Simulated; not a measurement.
Ga2AsP: do energies and stresses tell the same story?

Method: DFT PBE, scalar-relativistic, plane waves, PAW.

Plane waves to 420 eV, a k mesh through Γ of 12×12×12 on the computed 4-atom cell and Gaussian smearing (0.02 eV); no spin polarisation.

Relaxed cell: R3m, a = 3.976 Å, b = 3.976 Å, c = 19.494 Å, α = 90.00°, β = 90.00°, γ = 120.00°, 4 atoms in the primitive cell. Whether it is the stable form of this composition wasn't checked.

Energies at zero smearing and pressures from the stress tensor, at volumes with shape and atoms relaxed:
| V (Å³/atom) | E − E(first) (meV/atom) | P (GPa) |
| --- | --- | --- |
| 20.910 | 0.00 | 4.86 |
| 21.577 | -14.61 | 2.23 |
| 22.244 | -19.12 | 0.00 |
| 22.912 | -15.08 | -1.88 |
| 23.579 | -3.85 | -3.46 |

Task: Check P = −dE/dV between neighbouring volumes, and get the bulk modulus from the pressures alone.

Result: With 1 eV/Å³ = 160.2 GPa:
| middle V (Å³/atom) | −ΔE/ΔV (GPa) | mean P (GPa) |
| --- | --- | --- |
| 21.243 | 3.508 | 3.545 |
| 21.911 | 1.081 | 1.112 |
| 22.578 | -0.968 | -0.941 |
| 23.245 | -2.696 | -2.672 |

The two differ by 0.04 GPa at most. The mean of two end pressures misses the average over a step by about ΔV² P″/12, up to 0.04 GPa here; with that taken off 0.00 GPa remains. Around V = 22.244 Å³/atom, the two neighbours give B = −V ΔP/ΔV = 22.244 × 4.11 / 1.335 = 68.4 GPa, against B0 = 68.1 GPa from the Birch–Murnaghan fit of the energies.

Wall time of the runs with 4 atoms in the input, where recorded: PBE cell relaxation, 1.9 min on one thread of Arm Neoverse V1; PBE single point, 2.7 min on one thread of Arm Neoverse V1; PBE fixed-volume relaxation (4 runs), 2.8 to 3.3 min each on one thread of Intel Xeon at 2.7 GHz. The times give a sense of scale, and aren't a controlled comparison. The hosts were shared, and the program was a development build.
